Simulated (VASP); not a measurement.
# InTe: single point with PBE

InTe:

```xyz
2
Lattice="0.0000 3.0800 3.0800 3.0800 0.0000 3.0800 3.0800 3.0800 0.0000" Properties=species:S:1:pos:R:3 pbc="T T T"
Te    3.0800    3.0800    3.0800
In    0.0000    0.0000    0.0000
```

```
Program                : VASP 6.6.1
Task                   : single point
Functional             : PBE
Potentials or basis    : VASP PAW PBE potentials, release 64 (Te, In_d)
Cutoff                 : 520 eV
k mesh                 : 8 × 8 × 8
Occupations            : gaussian, width 0.021 eV
Spin                   : no spin polarisation
Further INCAR settings : ALGO = Normal; EDIFF = 1e-07
```

The pressure is 3.0 GPa and the band gap on the k mesh is none (metal or under the smearing width).

Levels at points of the mesh, in eV from the Fermi level:
```tsv
k point	band 7	band 8	band 9	band 10	band 11	band 12
(0.00, 0.00, 0.00)	-2.34	-1.77	-1.77	-1.77	5.19	5.19
(0.50, 0.00, 0.00)	-7.13	-1.51	-1.51	1.00	1.82	1.82
(0.50, 0.50, 0.00)	-5.40	-4.14	-3.41	-3.41	2.63	6.79
```

Run time: 13 s on 1 thread of AMD EPYC 9R45 96-Core Processor (Zen 5), on a shared host, peak memory 0.15 GiB.

The run has no spin-orbit coupling, so splittings on Te are missing.
